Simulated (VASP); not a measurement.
A run of VASP 6.6.1:

Contents of INCAR:

```
SYSTEM = SiC
PREC = Accurate
ENCUT = 600
EDIFF = 1E-6
ISMEAR = -1
SIGMA = 0.05
LREAL = .False.
LASPH = .True.
NELM = 60
ALGO = Normal
ISIF = 3
LWAVE = .False.
LCHARG = .False.
GGA = RE
IBRION = 2
NSW = 40
EDIFFG = -0.01
```

File KPOINTS:

```
regular mesh
0
Gamma
  10 10 10
  0 0 0
```

POSCAR

```
SiC
1.0
    0.0000000000      2.1790000000      2.1790000000
    2.1790000000      0.0000000000      2.1790000000
    2.1790000000      2.1790000000      0.0000000000
Si C
1 1
Direct
    0.0000000000      0.0000000000      0.0000000000
    0.7500000000      0.7500000000      0.7500000000
```

Potentials or basis: VASP PAW PBE potentials, release 64 (Si, C).

Command:

```bash
$ cat potpaw_PBE.64/Si/POTCAR potpaw_PBE.64/C/POTCAR > POTCAR
$ mpirun -np 1 vasp_std > vasp.out
```

Hardware: 1 thread of Intel(R) Xeon(R) Platinum 8375C CPU @ 2.90GHz (Ice Lake), on a shared host.

Problem. Estimate the wall time of this run.

Solution. Run time: 25 s on 1 thread of Intel(R) Xeon(R) Platinum 8375C CPU @ 2.90GHz (Ice Lake), with other jobs on the host, peak memory 0.15 GiB. Counts: scf iterations 24, k points 47, ion steps 3.
